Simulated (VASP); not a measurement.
# LaGaO3 under changes of volume

One of the cells (12.227 Å³/atom); the others are scaled copies at fixed shape and fractional positions:

```
La Ga O
1.0
     3.93937    0.00000    0.00000
     0.00000    3.93937    0.00000
     0.00000    0.00000    3.93937
La Ga O
1 1 3
Direct
  0.50000 0.50000 0.50000
  0.00000 0.00000 0.00000
  0.50000 0.00000 0.00000
  0.00000 0.00000 0.50000
  0.00000 0.50000 0.00000
```

The cell comes from a database or a generator and needn't be the stable form of this composition.

- Program: VASP 6.6.1
- Functional: PBE
- Potentials or basis: VASP PAW PBE potentials, release 64 (La, Ga_d, O)
- Cutoff: 520 eV
- k mesh: 7 × 7 × 7
- Occupations: fermi-dirac, width 0.05 eV
- Spin: no spin polarisation

```tsv
volume (Å³/atom)	energy over the lowest point (meV/atom)	pressure (GPa)	gap on the mesh (eV)
11.268	?	?	?
11.508	11.37	8.3	3.46
11.747	1.85	4.1	3.44
12.227	0.00	-3.0	3.32
12.467	6.50	-6.0	3.08
12.706	17.25	-8.7	2.86
```

Q: What does the run at 11.268 Å³/atom give?

A: Energy over the lowest point 27.46 meV/atom; pressure 12.9 GPa; gap on the mesh 3.47 eV.

Worked out: A Birch-Murnaghan fit of order 3 (a polynomial in V^(-2/3)) to the other rows has its minimum at 12.02 Å³/atom with B0 = V·E''(V) = 175 GPa and B' = 4.6. It gives 27.58 meV/atom at 11.268 Å³/atom, against the run's 27.46, and -dE/dV = 13.2 GPa, against 12.9. A parabola through the other rows of the gap, of slope 6.28 eV per unit of ln V there, extrapolates to 3.35 eV, against the run's 3.47.

Energies are extrapolated to zero smearing.

Caveats: spin-orbit coupling is left out, which moves the levels of the heavy elements; an odd mesh through Γ misses points on the zone boundary, where band edges often lie.

Time and hardware: 6 timed runs behind this (PBE equation of state; inputs of 5 atoms) took 35 to 43 s of wall time each (median 40 s), on one MPI rank of Intel Xeon Platinum 8488C (Sapphire Rapids). Launch command: `mpirun -np 1 vasp_std > vasp.out`. The hosts were shared with other jobs, which can slow a run.
